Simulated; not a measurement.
## LiTiS$_{2}$: levels along high-symmetry lines

```
Li Ti S
1.0
     3.43830    0.00000    0.00000
    -1.71915    2.97766    0.00000
     0.00000    0.00000    6.17491
Li Ti S
1 1 2
Cartesian
  0.0000 0.0000 3.0875
  0.0000 0.0000 0.0000
  1.7192 0.9926 4.7110
  0.0000 1.9851 1.4639
```

Atom numbers follow the list: Li1, Ti2, S3, S4.

Structure from Materials Project entry mp-9615 (possibly hypothetical), not relaxed further.

Spin polarisation is left out, and whether a magnetic state lies lower isn't shown here.

All numbers below come from DFT, LDA, all-electron LAPW, scalar-relativistic.

The runs use a Γ-centred 14×14×7 k mesh, Fermi–Dirac smearing of 0.03 eV, basis error target 1 meV/atom, no spin polarisation.

Points in fractions of the reciprocal vectors of this cell: Γ (0, 0, 0), M (0.5, 0, 0), K (0.333, 0.333, 0), A (0, 0, 0.5), L (0.5, 0, 0.5), H (0.333, 0.333, 0.5). The path joins them by straight lines in the order Γ–M–K–Γ–A–L–H–A–L; legs that retrace an earlier one aren't tabulated. Energies are in eV from the Fermi level.

Task: Is there a gap?

Result: none: with an odd electron count and no spin polarisation the bands can't all be full, a metal in this set-up (spin order or a larger cell could open a gap).

Task: List the levels between -8 and 1.5 eV at the symmetry points.

Result: 
Γ: -6.32, -3.25 (×2), -1.93, -1.03 (×2), 0.07, 0.13 (×2)
M: -6.11, -5.09, -4.09, -3.91, -3.31, -2.60, -0.55, 1.19
K: -5.20, -5.00 (×2), -3.92, -3.87 (×2), 0.82, 1.19 (×2)
A: -5.21, -3.83, -3.23 (×2), -1.11 (×2), 0.10 (×2), 0.66
L: -6.34, -5.43, -4.13, -3.51, -2.76, -2.26, -0.93, 1.19
H: -5.29 (×2), -5.10, -4.09, -3.40 (×2), 0.75 (×2), 0.81

The run behind this (4 atoms in its input) took 73 s (wall time) on one thread (processor not recorded). The program was a development build.
